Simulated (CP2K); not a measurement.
# CdNi3N (Pm-3m) in CP2K: reference runs

Reference runs on CdNi3N: the cell as given and a disturbed copy.

Everything below comes from runs of CP2K 2026.2. Logs are shortened: lines on timing, memory, paths and dates and some standing lists are left out, and cuts for length are marked.

### Step 1. Starting point

It takes space group Pm-3m (No. 221, cubic). The conventional cell has a = 3.848 Å, b = 3.848 Å, c = 3.848 Å, α = 90.00°, β = 90.00°, γ = 90.00°. Cd (site symmetry m-3m) is surrounded by 12 Ni at 2.72 Å. Around Ni (site symmetry 4/mmm) lie 2 N at 1.92 Å. Around N (site symmetry m-3m) lie 6 Ni at 1.92 Å.

### Step 2. Single point, PBE, collinear spin, ferromagnetic start

File cdni3n_scf.inp:

```
&GLOBAL
  PROJECT cdni3n_scf
  RUN_TYPE ENERGY_FORCE
  PRINT_LEVEL LOW
&END GLOBAL
&FORCE_EVAL
  METHOD QS
  STRESS_TENSOR ANALYTICAL
  &DFT
    BASIS_SET_FILE_NAME BASIS_MOLOPT_UZH
    BASIS_SET_FILE_NAME BASIS_MOLOPT_UCL
    POTENTIAL_FILE_NAME POTENTIAL_UZH
    UKS T
    MULTIPLICITY 4
    &MGRID
      CUTOFF 600
      REL_CUTOFF 60
      NGRIDS 4
    &END MGRID
    &QS
      METHOD GPW
      EPS_DEFAULT 1.0E-10
    &END QS
    &KPOINTS
      SCHEME MONKHORST-PACK 7 7 7
      GAMMA_CENTERED T
      SYMMETRY T
      SYMMETRY_BACKEND SPGLIB
    &END KPOINTS
    &SCF
      SCF_GUESS ATOMIC
      EPS_SCF 1.0E-6
      MAX_SCF 150
      ADDED_MOS 25 28
      CHOLESKY OFF
      EPS_EIGVAL 1.0E-7
      &DIAGONALIZATION ON
        ALGORITHM STANDARD
      &END DIAGONALIZATION
      &MIXING ON
        METHOD PULAY_MIXING
        ALPHA 0.4
        BETA 1.5
        NBUFFER 6
      &END MIXING
      &SMEAR ON
        METHOD FERMI_DIRAC
        ELECTRONIC_TEMPERATURE [K] 580.226
      &END SMEAR
    &END SCF
    &XC
      &XC_FUNCTIONAL PBE
      &END XC_FUNCTIONAL
    &END XC
    &PRINT
      &KPOINTS ON
      &END KPOINTS
      &MULLIKEN ON
      &END MULLIKEN
      &MO ON
        ENERGIES T
        OCCUPATION_NUMBERS T
        &EACH
          QS_SCF 0
        &END EACH
        ADD_LAST NUMERIC
      &END MO
      &LOWDIN ON
      &END LOWDIN
      &HIRSHFELD ON
        SHAPE_FUNCTION DENSITY
      &END HIRSHFELD
      &E_DENSITY_CUBE ON
        STRIDE 2
      &END E_DENSITY_CUBE
      &V_HARTREE_CUBE ON
        STRIDE 2
      &END V_HARTREE_CUBE
      &ELF_CUBE ON
        STRIDE 2
      &END ELF_CUBE
    &END PRINT
  &END DFT
  &SUBSYS
    &CELL
      ABC 3.8483000000 3.8483000000 3.8483000000
      ALPHA_BETA_GAMMA 90.0000000000 90.0000000000 90.0000000000
      PERIODIC XYZ
    &END CELL
    &COORD
      SCALED
      Cd  0.0000000000 0.0000000000 0.0000000000
      Ni  0.5000000000 0.5000000000 0.0000000000
      Ni  0.5000000000 0.0000000000 0.5000000000
      Ni  0.0000000000 0.5000000000 0.5000000000
      N   0.5000000000 0.5000000000 0.5000000000
    &END COORD
    &KIND Cd
      BASIS_SET TZVP-MOLOPT-PBE-GTH-q12
      POTENTIAL GTH-PBE-q12
    &END KIND
    &KIND Ni
      BASIS_SET TZVP-MOLOPT-SR-GTH-q18
      POTENTIAL GTH-PBE-q18
      POTENTIAL_FILE_NAME GTH_POTENTIALS
      MAGNETIZATION 1.0
    &END KIND
    &KIND N
      BASIS_SET TZVP-MOLOPT-PBE-GTH-q5
      POTENTIAL GTH-PBE-q5
    &END KIND
    &PRINT
      &ATOMIC_COORDINATES ON
      &END ATOMIC_COORDINATES
      &CELL ON
      &END CELL
    &END PRINT
  &END SUBSYS
  &PRINT
    &FORCES ON
    &END FORCES
    &STRESS_TENSOR ON
    &END STRESS_TENSOR
  &END PRINT
&END FORCE_EVAL
```

Potentials or basis: POTENTIAL_UZH Cd GTH-PBE-q12, N GTH-PBE-q5; GTH_POTENTIALS Ni GTH-PBE-q18; TZVP-MOLOPT-PBE-GTH, TZVP-MOLOPT-SR-GTH basis.

Command:

```
$ OMP_NUM_THREADS=1 mpirun -n 2 cp2k.psmp -i cdni3n_scf.inp -o cdni3n_scf.out
```

cdni3n_scf.out:

```text

 CP2K| version string:                                       CP2K version 2026.2
 CP2K| Input file name                                            cdni3n_scf.inp

 GLOBAL| Force Environment number                                              1
 GLOBAL| Basis set file name                                    BASIS_MOLOPT_UZH
 GLOBAL| Potential file name                                       POTENTIAL_UZH
 GLOBAL| MM Potential file name                                     MM_POTENTIAL
 GLOBAL| Coordinate file name                                      __STD_INPUT__
 GLOBAL| Method name                                                        CP2K
 GLOBAL| Project name                                                 cdni3n_scf
 GLOBAL| Run type                                                   ENERGY_FORCE
 GLOBAL| FFT library                                                       FFTW3
 GLOBAL| Diagonalization library                                       ScaLAPACK
 GLOBAL| Cholesky decomposition library                                ScaLAPACK
 GLOBAL| DGEMM library                                                      BLAS
 GLOBAL| Direct generalized diagonalization requested                          F
 GLOBAL| Matrix multiplication library                                 ScaLAPACK
 GLOBAL| Global print level                                                  LOW
 GLOBAL| Total number of message passing processes                             2
 GLOBAL| Number of threads for this process                                    1
 GLOBAL| CPU model name                                                  UNKNOWN

 CELL| Volume [angstrom^3]:                                            56.991064
 CELL| Vector a [angstrom]:       3.848     0.000     0.000   |a| =     3.848300
 CELL| Vector b [angstrom]:       0.000     3.848     0.000   |b| =     3.848300
 CELL| Vector c [angstrom]:       0.000     0.000     3.848   |c| =     3.848300
 CELL| Angle (b,c), alpha [degree]:                                    90.000000
 CELL| Angle (a,c), beta  [degree]:                                    90.000000
 CELL| Angle (a,b), gamma [degree]:                                    90.000000
 CELL| Numerically orthorhombic:                                             YES
 CELL| Periodicity                                                           XYZ

 CELL_REF| Volume [angstrom^3]:                                        56.991064
 CELL_REF| Vector a [angstrom     3.848     0.000     0.000   |a| =     3.848300
 CELL_REF| Vector b [angstrom     0.000     3.848     0.000   |b| =     3.848300
 CELL_REF| Vector c [angstrom     0.000     0.000     3.848   |c| =     3.848300
 CELL_REF| Angle (b,c), alpha [degree]:                                90.000000
 CELL_REF| Angle (a,c), beta  [degree]:                                90.000000
 CELL_REF| Angle (a,b), gamma [degree]:                                90.000000
 CELL_REF| Numerically orthorhombic:                                         YES
 CELL_REF| Periodicity                                                       XYZ

[... 8 lines left out ...]
 TOTAL NUMBERS AND MAXIMUM NUMBERS

  Total number of            - Atomic kinds:                                   3
                             - Atoms:                                          5
                             - Shell sets:                                     5
                             - Shells:                                        50
                             - Primitive Cartesian functions:                 28
                             - Cartesian basis functions:                    181
                             - Spherical basis functions:                    156

  Maximum angular momentum of- Orbital basis functions:                        3
                             - Local part of the GTH pseudopotential:          2
                             - Non-local part of the GTH pseudopotential:      4

 MODULE QUICKSTEP: ATOMIC COORDINATES IN ANGSTROM

   Atom Kind Element         X             Y             Z       Z(eff)     Mass
      1    1 Cd   48      0.000000      0.000000      0.000000  12.0000 112.4110
      2    2 Ni   28      1.924150      1.924150      0.000000  18.0000  58.6934
      3    2 Ni   28      1.924150      0.000000      1.924150  18.0000  58.6934
      4    2 Ni   28      0.000000      1.924150      1.924150  18.0000  58.6934
      5    3 N     7      1.924150      1.924150      1.924150   5.0000  14.0067

 SCF PARAMETERS         Density guess:                                    ATOMIC
                        --------------------------------------------------------
                        max_scf:                                             150
                        max_scf_history:                                       0
                        max_diis:                                              4
[... 5 lines left out ...]
                        --------------------------------------------------------
                        level_shift [a.u.]:                             0.000000
                        added MOs                                        25   28
                        --------------------------------------------------------
                        Mixing method:                              PULAY_MIXING
[... 75 lines left out ...]
    11 Pulay/Diag. 0.40E+00    6.4     0.00082897      -563.9597121650 -3.13E-04
[... 4 lines left out ...]
    16 Pulay/Diag. 0.40E+00    6.7     0.00001729      -563.9627986788 -3.81E-06
    17 Pulay/Diag. 0.40E+00    6.7     0.00002793      -563.9628150388 -1.64E-05
    18 Pulay/Diag. 0.40E+00    6.7     0.00003288      -563.9628140816  9.57E-07
    19 Pulay/Diag. 0.40E+00    6.4     0.00000207      -563.9628091533  4.93E-06
    20 Pulay/Diag. 0.40E+00    6.4     0.00000187      -563.9628173959 -8.24E-06
    21 Pulay/Diag. 0.40E+00    6.5     0.00000121      -563.9628167464  6.49E-07
    22 Pulay/Diag. 0.40E+00    6.5     0.00000362      -563.9628164679  2.79E-07
    23 Pulay/Diag. 0.40E+00    6.8     0.00000581      -563.9628162304  2.37E-07
    24 Pulay/Diag. 0.40E+00    6.8     0.00000296      -563.9628162364 -5.97E-09
    25 Pulay/Diag. 0.40E+00    6.8     0.00000033      -563.9628166598 -4.23E-07

  *** SCF run converged in    25 steps ***

  Electronic density on regular grids:        -70.9999999949        0.0000000051
  Core density on regular grids:               70.9999999972       -0.0000000028
  Total charge density on r-space grids:        0.0000000023
  Total charge density g-space grids:           0.0000000023

  Overlap energy of the core charge distribution:               0.00000000000165
  Self energy of the core charge distribution:               -882.12257290075797
  Core Hamiltonian energy:                                    251.07161428482127
  Hartree energy:                                             127.20369332442915
  Exchange-correlation energy:                                -60.11461713447763
  Electronic entropic energy:                                  -0.00093423376351
  Fermi energy:                                                 0.42244759322406

  Total energy:                                              -563.96281665977642
  Total energy (extrapolated to T->0):                       -563.96234954289469

 MO| ALPHA EIGENVALUES AND OCCUPATION NUMBERS FOR K POINT 1
 MO|
 MO|  Index      Eigenvalue [a.u.]        Eigenvalue [eV]             Occupation
 MO|      1              -3.458728             -94.116771               1.000000
 MO|      2              -3.458711             -94.116320               1.000000
 MO|      3              -3.458711             -94.116320               1.000000
 MO|      4              -1.882420             -51.223256               1.000000
 MO|      5              -1.879426             -51.141790               1.000000
 MO|      6              -1.879426             -51.141790               1.000000
[... 938 lines left out ...]
 MO|     61               1.512897              41.168020               0.000000
 MO|     62               1.529900              41.630701               0.000000
 MO| Sum:                                                              35.879981
 MO| E(Fermi):            0.422448 a.u.         11.495384 eV

 [... the levels of further k-points ...]

  Integrated spin density:                                         -0.0000000054
  Integrated absolute spin density:                                 0.0000000098

 The sum of alpha and beta density is written in Cube    file format to the file:

 cdni3n_scf-ELECTRON_DENSITY-1_0.cube

 The spin density is written in Cube    file format to the file:

 cdni3n_scf-SPIN_DENSITY-1_0.cube

 !-----------------------------------------------------------------------------!
                     Mulliken Population Analysis

 #  Atom  Element  Kind  Atomic population (alpha,beta) Net charge  Spin moment
       1     Cd       1         5.596708     5.596708     0.806584     0.000000
       2     Ni       2         9.001972     9.001972    -0.003945    -0.000000
       3     Ni       2         9.001974     9.001974    -0.003947    -0.000000
       4     Ni       2         9.001971     9.001971    -0.003941    -0.000000
       5     N        3         2.897375     2.897375    -0.794751    -0.000000
 # Total charge and spin       35.500000    35.500000    -0.000000    -0.000000

 !-----------------------------------------------------------------------------!

 !-----------------------------------------------------------------------------!
                           Hirshfeld Charges

  #Atom  Element  Kind  Ref Charge     Population       Spin moment  Net charge
      1       Cd     1      12.000    5.832   5.832            0.000      0.337
      2       Ni     2      18.000    9.028   9.028           -0.000     -0.056
      3       Ni     2      18.000    9.028   9.028           -0.000     -0.056
      4       Ni     2      18.000    9.028   9.028           -0.000     -0.056
      5       N      3       5.000    2.585   2.585           -0.000     -0.169

  Total Charge                                                           -0.000
 !-----------------------------------------------------------------------------!

 LOWDIN POPULATION ANALYSIS

 #  Atom  Element  Kind  Atomic population (alpha,beta) Net charge  Spin moment
       1     Cd       1         6.199893     6.199893    -0.399786     0.000000
       2     Ni       2         9.195072     9.195072    -0.390144    -0.000000
       3     Ni       2         9.081108     9.081108    -0.162215    -0.000000
       4     Ni       2         9.026112     9.026112    -0.052223    -0.000000
       5     N        3         1.997816     1.997816     1.004368    -0.000000
 # Total charge and spin       35.500000    35.500000    -0.000000    -0.000000

               ----- ELF is computed on the real space grid -----

 ELF is written in Cube    file format to the file:

 cdni3n_scf-ELF_S1-1_0.cube

 ELF is written in Cube    file format to the file:

 cdni3n_scf-ELF_S2-1_0.cube

 ENERGY| Total FORCE_EVAL ( QS ) energy [hartree]           -563.962816752695744

 FORCES| Atomic forces [hartree/bohr]
 FORCES|   Atom     x               y               z               |f|
 FORCES|      1  2.92355494E-09  2.60233098E-09 -3.18871183E-09   5.04848325E-09
 FORCES|      2  2.12206334E-08  2.21761909E-08  7.23675088E-08   7.86076018E-08
 FORCES|      3  2.14947673E-08 -2.38851895E-08  2.72510375E-08   4.21324856E-08
 FORCES|      4 -2.94130183E-08  2.10027184E-08  2.77851444E-08   4.55878720E-08
 FORCES|      5 -3.51639667E-06 -3.07894307E-06  2.88272845E-06   5.49136225E-06
 FORCES| Sum    -3.50017073E-06 -3.05704702E-06  3.00694343E-06
 FORCES| Total atomic force                                       5.53520013E-06

 STRESS| Analytical stress tensor [bar]
 STRESS|                        x                   y                   z
 STRESS|      x        2.56452916124E+04   1.57937027614E-02   1.57953839624E-02
 STRESS|      y        1.57937027614E-02   2.56453551259E+04   1.57975555739E-02
 STRESS|      z        1.57953839624E-02   1.57975555739E-02   2.56453541412E+04
 STRESS| 1/3 Trace                                             2.56453336265E+04
 STRESS| Determinant                                           1.68665034641E+13

 STRESS| Eigenvectors and eigenvalues of the analytical stress tensor [bar]
 STRESS|                        1                   2                   3
 STRESS| Eigenvalues   2.56452857221E+04   2.56453388303E+04   2.56453763272E+04
 STRESS|      x           0.966948500714      0.005541595513      0.254911529137
 STRESS|      y          -0.178597593780     -0.698802043142      0.692660525796
 STRESS|      z          -0.181971141843      0.715293642653      0.674715872288
```

It took 3.2 min on 2 MPI ranks of Arm Neoverse V1, shared host.

Results:

```yaml
Free_energy: -15346.2087 eV
Pressure: 2.6 GPa
Net_moment: 0.00 μB per cell
Absolute_moment: 0.00 μB per cell
Mulliken_charges: Cd +0.81; Ni -0.00; N -0.79 e
Hirshfeld_charges: Cd +0.34; Ni -0.06; N -0.17 e
```

Caveat: Mulliken charges move with the basis; the basis of atomic orbitals isn't converged, which shifts pressures, moduli and gaps.

### Step 3. Single point, PBE, collinear spin, ferromagnetic start (atoms moved at random, drawn with an rms of 0.05 Å)

cdni3n_scf.inp, as its differences from that of step 2:

```diff
@@ -72,11 +72,2 @@
       &END HIRSHFELD
-      &E_DENSITY_CUBE ON
-        STRIDE 2
-      &END E_DENSITY_CUBE
-      &V_HARTREE_CUBE ON
-        STRIDE 2
-      &END V_HARTREE_CUBE
-      &ELF_CUBE ON
-        STRIDE 2
-      &END ELF_CUBE
     &END PRINT
@@ -85,4 +76,5 @@
     &CELL
-      ABC 3.8483000000 3.8483000000 3.8483000000
-      ALPHA_BETA_GAMMA 90.0000000000 90.0000000000 90.0000000000
+      A 3.8483000000 0.0000000000 0.0000000000
+      B 0.0000000000 3.8483000000 0.0000000000
+      C 0.0000000000 0.0000000000 3.8483000000
       PERIODIC XYZ
@@ -91,7 +83,7 @@
       SCALED
-      Cd  0.0000000000 0.0000000000 0.0000000000
-      Ni  0.5000000000 0.5000000000 0.0000000000
-      Ni  0.5000000000 0.0000000000 0.5000000000
-      Ni  0.0000000000 0.5000000000 0.5000000000
-      N   0.5000000000 0.5000000000 0.5000000000
+      Cd  -0.0088080000 0.0063610000 0.0085590000
+      Ni  0.5012000000 0.5091180000 0.0047860000
+      Ni  0.5110810000 -0.0130160000 0.4901300000
+      Ni  -0.0066270000 0.4980260000 0.5074160000
+      N   0.5072730000 0.5027280000 0.5009810000
     &END COORD
```

Potentials or basis: POTENTIAL_UZH Cd GTH-PBE-q12, N GTH-PBE-q5; GTH_POTENTIALS Ni GTH-PBE-q18; TZVP-MOLOPT-PBE-GTH, TZVP-MOLOPT-SR-GTH basis.

Command:

```
$ OMP_NUM_THREADS=1 mpirun -n 2 cp2k.psmp -i cdni3n_scf.inp -o cdni3n_scf.out
```

Wall time 4.9 min (2 MPI ranks of Arm Neoverse V1, shared host).

The run converged. Its results:

| Property | Result |
| --- | --- |
| Free energy | -15346.1414 eV |
| Pressure | 3.5 GPa |
| Net moment | 0.00 μB per cell |
| Absolute moment | 0.00 μB per cell |
| Mulliken charges | Cd +0.81; Ni -0.01; N -0.78 e |
| Hirshfeld charges | Cd +0.34; Ni -0.06; N -0.17 e |

Stress tensor (GPa, compression positive):
```
 3.52 -0.01 -0.31
-0.01  3.75  0.09
-0.31  0.09  3.16
```

Caveat: Mulliken charges move with the basis; the magnetic or orbital state may not be the lowest; the basis of atomic orbitals isn't converged, which shifts pressures, moduli and gaps.
